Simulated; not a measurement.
# LiHF2 (R-3m): single point with HSE03

Aim: the single point of LiHF2 with HSE03.

All numbers are computed with an electronic-structure code; they aren't measurements. Logs are shortened: lines on timing, memory, paths and dates and some standing lists are left out, and cuts for length are marked.

## Step 1: Starting point

The structure is trigonal, space group R-3m (No. 166). Conventional cell: a = 2.934 Å, b = 2.934 Å, c = 13.100 Å, α = 90.00°, β = 90.00°, γ = 120.00°. F (site symmetry 3m) is surrounded by 1 H at 1.14 Å. Li (site symmetry -3m) is surrounded by 6 F at 1.99 Å. Around H (site symmetry -3m) lie 2 F at 1.14 Å.

The cell comes from a database or a generator and needn't be the stable form of this composition.

## Step 2: Single point, HSE03

input.yaml

```yaml
crystal:
  lattice:
    - [1.4669835874, 0.8469633691, 4.3666887241]
    - [-1.4669835874, 0.8469633691, 4.3666887241]
    - [0.0, -1.6939267382, 4.3666887241]
  atoms:
    - { symbol: F, position: [0.58669812, 0.58669812, 0.58669812] }
    - { symbol: F, position: [0.41330188, 0.41330188, 0.41330188] }
    - { symbol: Li, position: [0.0, 0.0, 0.0] }
    - { symbol: H, position: [0.5, 0.5, 0.5] }
hamiltonian:
  xc: { exchange: pbe, correlation: pbe, exx: { coeff: 0.25, omega: 0.3 } }
  pseudopotentials: { kind: paw }
kpoints:
  mp_grid: { grid: [6, 6, 6] }
scf:
  occupations: { method: gaussian, width: 0.1 }
output:
  forces: true
  stress: true
  eigenvalues: true
```

Potentials or basis: built-in PAW.

Started as:

```console
$ dft run input.yaml --threads 2 --pin off --max-ram 5632MiB --backend cpu --events-out ev --progress --plain --runs-dir out
```

Output:

```text
Warning: output.stress: scf.convergence.dr2_threshold = 1e-7 eV (the SCF's general default) is looser than the 4e-10 eV advised for a printed stress (1e-10 eV for each atom of the cell: 4). What an SCF threshold leaves in a stress goes as its square root, and in the free energy as the threshold itself, and one threshold admits the most on a small cell: of the crystals measured, under no hybrid functional and no lock of the moments, on runs that ended without the residual-converged pass, on stresses that held no estimate of that error, the worst erred by over 100 MPa in a component at 1e-7 eV an atom and by under 5 at 1e-10. Set scf.convergence.dr2_threshold to 4e-10 eV or tighter. The threshold is an SCF's pass mark: one that does not reach it within its budget of iterations ends unconverged, or closes short of it on a stop that the run arms, and scf.convergence.dr2_threshold's page says what that costs each kind of run
Warning: output.stress: scf.exx.energy_threshold = 1e-6 eV is looser than the 4e-8 eV advised for a stress under a hybrid functional (1e-8 eV for each atom of the cell: 4). Every SCF of the exchange loop can meet its threshold on dr2 while the loop round them stops early: no threshold on dr2 bounds what that leaves in the stress. Set scf.exx.energy_threshold to 4e-8 eV or tighter. The threshold is the loop's pass mark: a loop that does not reach it within its budget of cycles ends unconverged, and scf.exx.energy_threshold's page has the law
Warning: RAYON_NUM_THREADS=2 ignored (pool sized by the plan → 2); use --threads N
basis.fft_grid_basis auto: the FFT boxes are laid along the combinations [[1, 0, -1], [0, 1, -1], [0, 0, 1]] of the cell's own vectors, 2.934, 2.934 and 4.684 Å long. The dense box has 20×20×32 points. Along the cell's own vectors, as sized, it would have 32×32×32, 2.56 times as many. Of the 12 symmetry operations that the crystal satisfies within crystal.symmetry.tolerance (time reversal apart; of a slab, those that keep its plane) the dense box along the cell's own vectors carries 12, and the one as laid loses 8 of those. basis.fft_grid_basis: typed keeps the cell's own vectors: state it where this run's energies or levels are differenced outside the engine with another run's, or held beside a run that keeps those vectors.
Engine: dft, aarch64-unknown-linux-gnu
Pseudopotentials: kind: paw
Pseudopotential: F, paw, valence charge 7, recommended cutoff 420 eV (normal), F.paw
Pseudopotential: Li, paw, valence charge 3, recommended cutoff 420 eV (normal), Li.paw
Pseudopotential: H, paw, valence charge 1, recommended cutoff 420 eV (normal), H.paw
Functional definition: unnamed
  parameter a_1 = 0.25
  parameter omega_1 = 0.3/angstrom
  exchange = pbe_x + (-a_1)*pbe_x_sr(omega_1) + a_1*exact_x_sr(omega_1)
  correlation = pbe_c
Crystal: 4 atoms, lattice volume = 32.553 Å³
Basis set: ecut = 420 eV, 645 PW (Γ), FFT grids on a1−a3, a2−a3, a3, exchange–correlation on 40×40×64 points (8 copies of the dense FFT grid, shifted against one another)
Bands: 13, of which v1, the nominal top of the filled ones, is band 9 counted from 1 (8 counted from 0)
Symmetry: 12 space group operations
Space group: R-3m (ITA 166), of the structure as read, at distance tolerance 3.2e-5 Å
k-points: 32 of 216
Non-local potential: F, projectors of the file, l = 0: 2, l = 1: 2, l = 2: 1
Non-local potential: Li, projectors of the file, l = 0: 3, l = 1: 2, l = 2: 1
Non-local potential: H, projectors of the file, l = 0: 2, l = 1: 1
PAW form: soft (Blöchl's): semilocal exchange-correlation on the pseudo side does not see the compensation charge
PAW frozen core: F, regenerated for the run's functional, and the local potential with it (the file was generated under x = pbe(κ = 0.804, μ = 0.2195149727645171), c = pbe(β = 0.06672455060314922))
PAW one-centre angular grid: F, 110 points (default); XC on 64 Gauss nodes
PAW one-centre angular grid: Li, 110 points (default); XC on 96 Gauss nodes
PAW one-centre angular grid: H, 110 points (default); XC on 64 Gauss nodes
Initial density: superposition of atomic densities (neutral atoms: chi_scale 0, normalization atom), corrected by the library's trained network
[... 29 lines left out ...]
preconditioner: auto → none  [insulator: Δε(μ)=10.469 eV  Ē_g=23.851 eV  σ=0.100 eV  W_gap=1.00  n_scr=2 (ndim 8)  ℏωp=26.0 eV  f_vac=0.099  D(μ)=0.00/eV (n_scr^D=0)]
SCF iter   2: F=—  HF=-1840.704923 eV  |F-HF|=—  |Δ(HF+E_count)|=   1.49e-7  Δρ=1.41e-5  dr2=2.32e-8  ethr=2.78e-9  ⟨swp⟩=3.1  Hψ=841  notcnv=0
SCF iter   3: F=—  HF=-1840.704923 eV  |F-HF|=—  |Δ(HF+E_count)|=   6.93e-8  Δρ=2.26e-6  dr2=1.01e-9  ethr=8.70e-11  ⟨swp⟩=3.8  Hψ=1103  notcnv=0  defer=5
SCF iter   4: F=-1840.704923 eV  HF=-1840.704923 eV  |F-HF|=5.91e-11  |Δ(HF+E_count)|=  2.29e-10  Δρ=7.07e-7  dr2=7.45e-11  ethr=3.15e-12  ⟨swp⟩=2.8  Hψ=804  notcnv=0  defer=4
SCF 3 converged in 4 iterations: F = -1840.704923 eV  dr2 = 7.45e-11
  Residual-converged pass: ⟨swp⟩=3.0  Hψ=791  notcnv=0  max |occ|·‖R‖ = 6.1e-7 eV (tolerance 6.3e-7 eV)  dr2=7.12e-11  dr2_onsite=1.35e-11  max |Δocc| = 0.0e0
hybrid outer 2: dexx = +1.063e-7 eV, tail = 3.10e-9 eV, Δε = 1.09e-3 eV (about 2.44e-5 eV left of the loop's levels), ΔF = 4.11e-3 eV/Å (tail 5.19e-4)
hybrid SCF converged: 2 outer / 11 inner (+2 warm-up), last move |dexx| = 1.06e-7 eV, tail = 3.10e-9 eV
Stability not checked: this state was not tested for a lower state beside it, because the functional holds exact exchange (a hybrid, or Hartree-Fock), whose exchange loop this test does not read (fock_operator; see scf.lower_state_search)
Free energy (F): -1840.704923 eV
Frozen-core exchange: fock
Harris-Foulkes:  -1840.704923 eV  (|F-HF|=5.91e-11)
Internal energy: -1840.704923 eV  (E = F + TS)
E sigma→0 (E₀):  -1840.704923 eV
Fermi energy:    2.845928 eV
--- Per-component energies (eV) ---
  E_band       = -235.612232
  E_kinetic    = 454.250683
  E_local      = -1356.426043  (includes V_loc(G=0)·N_el)
  E_nonlocal   = 112.742887
  E_hartree    = 486.968667
  E_xc         = -146.797940
  E_vxc        = -186.150167  (∫ρ·V_xc dr)
  E_exx        = -63.615057  (= α·E_x^exact, valence–valence)
  E_paw        = -393.417039  (= ΣΔE_a)
  E_vpaw       = -106.740880  (= ΣTr[D̂ρ^β])
  E_aug_tail   = 0.003531  (compensation charges beyond the density's cutoff)
  E_ewald      = -934.354444
  E_core_change = -0.060169  (= ΣΔE_core)
  E_smearing   = -0.000000  (= −TS)
  E_closure    = -0.000000  (closes the sum)
  Σ components = -1840.704923   (vs F -1840.704923, Δ=-2.27e-13)
--- Forces (eV/Å), atoms counted from 1 ---
  atom   1  F      0.00000000     0.00000000    -0.27697646
  atom   2  F      0.00000000    -0.00000000     0.27697646
  atom   3  Li    -0.00000000     0.00000000     0.00000000
  atom   4  H      0.00000000    -0.00000000    -0.00000000
  max |Σ_I F_I| component: 9.47e-30 eV/Å
--- Stress (GPa, compression-positive) ---
        2.521180       0.000000      -0.000000
        0.000000       2.521180      -0.000000
       -0.000000      -0.000000      -0.704560
  P = ⅓ Tr σ = 1.4459 GPa (14.459 kbar)
--- Band table (eV; the first three rows and the last of 32) ---
  k-point 0: bands = ["-44.8087", "-25.0421", "-23.5364", "-8.2925", "-2.8095", "-2.8095", "-2.6047", "-2.6047", "-2.4634", "8.0796", "12.9764", "17.2594", "18.7264"]
  k-point 1: bands = ["-44.8009", "-24.9605", "-23.4988", "-8.1590", "-3.4640", "-2.9710", "-2.9117", "-2.7064", "-2.4827", "8.8930", "13.8521", "16.7971", "18.4628"]
  k-point 2: bands = ["-44.7851", "-24.7894", "-23.4255", "-7.8917", "-4.5109", "-3.6315", "-3.0914", "-2.9239", "-2.6328", "10.5493", "14.9307", "15.8750", "18.0038"]
  k-point 31: bands = ["-44.8085", "-24.7806", "-23.8891", "-7.1196", "-4.0636", "-3.0123", "-3.0123", "-2.3885", "-2.3885", "9.0541", "12.3351", "16.1471", "19.9285"]
```

Run time: 18 s. Hardware: 2 threads of Arm Neoverse V1, shared host; peak memory 0.97 GiB.

What came out:

```
Free energy            : -1840.7049 eV
Pressure               : 1.4 GPa
Largest force          : 0.277 eV/Å
Band gap on the k mesh : 10.47 eV, indirect (least direct gap 10.54 eV)
```

Forces in eV/Å, atoms in the order of the input:
```
F    0.000  0.000 -0.277
F    0.000  0.000  0.277
Li   0.000  0.000  0.000
H    0.000  0.000  0.000
```

Levels at points of the mesh, in eV from the valence-band top:
```
              k point  band 5  band 6  band 7  band 8  band 9  band 10  band 11  band 12  band 13
   (0.00, 0.00, 0.00)   -0.42   -0.42   -0.22   -0.22   -0.07    10.47    15.36    19.65    21.11
  (0.00, 0.00, -0.50)   -2.58   -1.54   -0.78   -0.65   -0.34    14.06    16.12    18.87    20.58
 (0.00, -0.50, -0.50)   -2.64   -1.63   -1.23   -0.91   -0.16    15.99    16.63    16.64    18.81
(-0.50, -0.50, -0.50)   -1.68   -0.62   -0.62    0.00    0.00    11.44    14.72    18.54    22.32
```

Caveat: the pressure holds a Pulay correction of +0.4 GPa for the finite cutoff; the PAW data sets come from PBE, with cores solved anew for the run's functional, which leaves a small shift of forces and pressure; the thresholds are loose for stress. A k mesh can miss the band edges.
